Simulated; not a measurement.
The cell is COD entry 1510831, as deposited and not checked against the literature; nothing was relaxed.

Below is the log of a run of the program.

```
Sc: projections on atomic orbitals take those of the free atom 1s2 2s2 2p6 3s2 3p6 3d1 4s2, of charge +0.00 (hamiltonian.pseudopotentials.projection_atoms)
B: projections on atomic orbitals take those of the free atom 1s2 2s2 2p1, of charge +0.00 (hamiltonian.pseudopotentials.projection_atoms)
LAPW: plane waves up to 8.646 Å⁻¹, error target 1.0e-3 eV per atom; small_component_spin mean_spin; B in spheres of 0.909 Å, 5 of its electrons in bands, Dirac shells []; Sc in spheres of 1.276 Å, 17 of its electrons in bands, Dirac shells []
Engine: dft
Pseudopotentials: kind: all_electron
Pseudopotential: Sc, LAPW, valence charge 17, Koelling and Harmon's equation, gaussian nucleus
Pseudopotential: B, LAPW, valence charge 5, Koelling and Harmon's equation, gaussian nucleus
Functional definition: PBE
  parameter kappa = 0.804
  parameter beta = 0.06672455060314922
  exchange = pbe_x(kappa = kappa, mu = beta*pi^2/3)
  correlation = pbe_c(beta = beta)
Crystal: 3 atoms, lattice volume = 30.248 Å³
Basis set: ecut = 284.78982208114957 eV, 339 PW (Γ), exchange–correlation at level 2
Bands: 18, of which v1, the nominal top of the filled ones, is band 14 counted from 1 (13 counted from 0)
Symmetry: 24 space group operations
Space group: P6/mmm (ITA 191), of the structure as read, at distance tolerance 3.1e-5 Å
k-points: 126 of 1690
Non-local potential: Sc, projectors of the file, none
Non-local potential: B, projectors of the file, none
Initial density: superposition of atomic densities (chi_scale 0.1, normalization cell, long waves kept (reshape's long-wave potential 0.00 eV rms))
Initial wavefunctions: plane waves of lowest kinetic energy (no species holds an atomic orbital)
Functional: x = pbe(κ = 0.804, μ = 0.2195149727645171), c = pbe(β = 0.06672455060314922)
iter 1 solved again at ethr=1.27e-2 eV; its pass at ethr=1.00e-1 eV (dr2=3.43e0 eV) is discarded
SCF iter   1: F=—  HF=-22151.735424 eV  |F-HF|=—  |Δ(HF+E_count)|=         —  Δρ=7.56e-2  dr2=3.43e0  ethr=1.27e-2  ⟨swp⟩=2.0  Hψ=14788  notcnv=0
preconditioner: auto → none  [metal: Δε(μ)=0.005 eV  Ē_g=17.830 eV  σ=0.080 eV  W_gap=0.02  n_scr=8 (ndim 8)  ℏωp=26.1 eV  f_vac=0.000  D(μ)=0.82/eV (n_scr^D=2)  sad-step TF]
SCF iter   2: F=—  HF=-22150.668166 eV  |F-HF|=—  |Δ(HF+E_count)|=    1.07e0  Δρ=3.55e-2  dr2=7.45e-1  ethr=1.27e-2  ⟨swp⟩=2.7  Hψ=6526  notcnv=0
iter 3 solved again at ethr=1.08e-4 eV; its pass at ethr=2.76e-3 eV (dr2=2.91e-2 eV) is discarded
SCF iter   3: F=—  HF=-22150.491652 eV  |F-HF|=—  |Δ(HF+E_count)|=   1.77e-1  Δρ=8.18e-3  dr2=2.92e-2  ethr=1.08e-4  ⟨swp⟩=2.0  Hψ=11872  notcnv=0
SCF iter   4: F=—  HF=-22150.475393 eV  |F-HF|=—  |Δ(HF+E_count)|=         —  Δρ=2.51e-3  dr2=7.65e-4  ethr=1.08e-4  ⟨swp⟩=3.0  Hψ=6983  notcnv=0
the basis was enlarged: its passes take 85.7 KiB over the memory plan, 1 of 1 planned eigensolver slots
SCF iter   5: F=—  HF=-22150.474270 eV  |F-HF|=—  |Δ(HF+E_count)|=   1.12e-3  Δρ=8.48e-4  dr2=1.60e-4  ethr=2.83e-6  ⟨swp⟩=3.0  Hψ=6581  notcnv=0
SCF iter   6: F=—  HF=-22150.474244 eV  |F-HF|=—  |Δ(HF+E_count)|=   2.58e-5  Δρ=1.16e-4  dr2=2.29e-6  ethr=5.94e-7  ⟨swp⟩=3.0  Hψ=6524  notcnv=0
SCF iter   7: F=-22150.474241 eV  HF=-22150.474241 eV  |F-HF|=1.36e-8  |Δ(HF+E_count)|=   2.94e-6  Δρ=1.43e-5  dr2=7.16e-8  ethr=8.46e-9  ⟨swp⟩=3.0  Hψ=6827  notcnv=0
SCF 1 converged in 7 iterations: F = -22150.474241 eV  dr2 = 7.16e-8
NSCF: frozen V_eff on 65 k-points
SCF converged after 7 iterations
Free energy (F): -22150.474241 eV
Harris-Foulkes:  -22150.474241 eV  (|F-HF|=1.36e-8)
Internal energy: -22150.454809 eV  (E = F + TS)
E sigma→0 (E₀):  -22150.464525 eV
Entropy (-TS):   -0.019432 eV (-6.477 meV/atom)
Fermi energy:    12.478646 eV
--- Per-component energies (eV) ---
  E_band       = -2937.103731
  E_kinetic    = 22324.381577
  E_xc         = -1287.635874
  E_electrostatic = -43187.200513  (all electrons and nuclei)
  E_smearing   = -0.019432  (= −TS)
  E_closure    = 0.000000  (closes the sum)
  E_atoms      = -22129.967917  (free atoms, spherical and without spin; not in F)
  Σ components = -22150.474241   (vs F -22150.474241, Δ=0.00e0)
  Basis errors (estimates in eV, not in F): energy 4.1e-4 per atom: plane waves 3.8e-4 (2.1e-4 summed), levels above the bands 3.4e-35, relativity 4.8e-9, radial functions 3.6e-5, core shells 3.6e-7; eigenvalues (radial functions only) 2.2e-6; not estimated: angular momenta, meshes, grids; target (lapw.basis_error) 1.0e-3; muffin-tin radii B 0.909 Å, Sc 1.276 Å
--- Forces (eV/Å), atoms counted from 1 ---
  atom   1  Sc     0.00000000     0.00000000     0.00000000
  atom   2  B     -0.00000000    -0.00000000     0.00000000
  atom   3  B      0.00000000     0.00000000     0.00000000
  max |Σ_I F_I| component: 5.55e-17 eV/Å
--- Stress (GPa, compression-positive) ---
       -1.189152      -0.000000       0.000000
       -0.000000      -1.189152       0.000000
        0.000000       0.000000       0.119645
  P = ⅓ Tr σ = -0.7529 GPa (-7.529 kbar)
--- Band table (eV; the first three rows and the last of 126) ---
  k-point 0: bands = ["-368.7486", "-368.7198", "-368.7198", "-159.8307", "-159.8205", "-35.8506", "-14.5706", "-14.2674", "-14.2674", "0.8460", "10.8609", "11.5479", "11.5479", "12.0352", "16.5102", "16.5102", "17.2719", "17.2719"]
  k-point 1: bands = ["-368.7486", "-368.7198", "-368.7198", "-159.8307", "-159.8205", "-35.8496", "-14.5883", "-14.2662", "-14.2662", "0.9565", "10.0669", "11.6302", "11.6302", "12.7682", "16.1320", "16.1320", "17.0733", "17.0733"]
  k-point 2: bands = ["-368.7486", "-368.7198", "-368.7198", "-159.8307", "-159.8205", "-35.8469", "-14.6344", "-14.2631", "-14.2631", "1.2681", "8.8969", "11.8701", "11.8701", "13.7797", "15.4747", "15.4747", "16.5451", "16.5451"]
  k-point 125: bands = ["-368.7486", "-368.7198", "-368.7198", "-159.8261", "-159.8251", "-35.7651", "-14.6204", "-14.6121", "-14.5473", "5.0033", "5.7619", "8.3011", "10.7563", "11.0072", "16.9391", "18.1542", "18.3212", "18.3628"]
--- Löwdin populations: 3 sites ---
  site symbol       q [e]
     0     Sc     20.0892
     1      B      5.4431
     2      B      5.4431
  spilling = 0.000790 (of n_electrons = 31.000000)
```

The cell and starting positions:

```
CELL_PARAMETERS angstrom
3.15000 0.00000 0.00000
-1.57500 2.72798 0.00000
0.00000 0.00000 3.52000
ATOMIC_POSITIONS crystal
Sc 0.00000 0.00000 0.00000
B 0.33333 0.66667 0.50000
B 0.66667 0.33333 0.50000
```

Parts of the input that the log doesn't repeat:

```yaml
  band_path:
    path:
      - [0.0, 0.0, 0.0]
      - [0.5, 0.0, 0.0]
      - [0.3333333333, 0.3333333333, 0.0]
      - [0.0, 0.0, 0.0]
      - [0.0, 0.0, 0.5]
      - [0.5, 0.0, 0.5]
      - [0.3333333333, 0.3333333333, 0.5]
      - [0.0, 0.0, 0.5]
      - [0.5, 0.0, 0.5]
    npoints: 8
output:
  forces: true
  stress: true
  eigenvalues: true
  fatbands: true
  populations: true
  dos: { projected: true, de: 0.2, e_range: [-14, 8] }
```

Problem. Write the input that produced this log.

Solution. 
```yaml
crystal:
  lattice:
    - [3.1499999905, 0.0, 0.0]
    - [-1.5749999953, 2.7279800137, 0.0]
    - [0.0, 0.0, 3.52]
  atoms:
    - { symbol: Sc, position: [0.0, 0.0, 0.0] }
    - { symbol: B, position: [0.3333333333, 0.6666666667, 0.5] }
    - { symbol: B, position: [0.6666666667, 0.3333333333, 0.5] }
kpoints:
  mp_grid: { grid: [13, 13, 10] }
  band_path:
    path:
      - [0.0, 0.0, 0.0]
      - [0.5, 0.0, 0.0]
      - [0.3333333333, 0.3333333333, 0.0]
      - [0.0, 0.0, 0.0]
      - [0.0, 0.0, 0.5]
      - [0.5, 0.0, 0.5]
      - [0.3333333333, 0.3333333333, 0.5]
      - [0.0, 0.0, 0.5]
      - [0.5, 0.0, 0.5]
    npoints: 8
scf:
  occupations: { method: fermi_dirac, width: 0.08 }
hamiltonian:
  xc: pbe
  pseudopotentials: { kind: all_electron, lapw: { basis_error: 0.001 } }
output:
  forces: true
  stress: true
  eigenvalues: true
  fatbands: true
  populations: true
  dos: { projected: true, de: 0.2, e_range: [-14, 8] }
```
This is the input that was run; digits and keys that the log doesn't show could differ in an equivalent one.

Run time: the run behind this (3 atoms in its input) took 28 s of wall time on one thread (processor not recorded). The program was a development build.
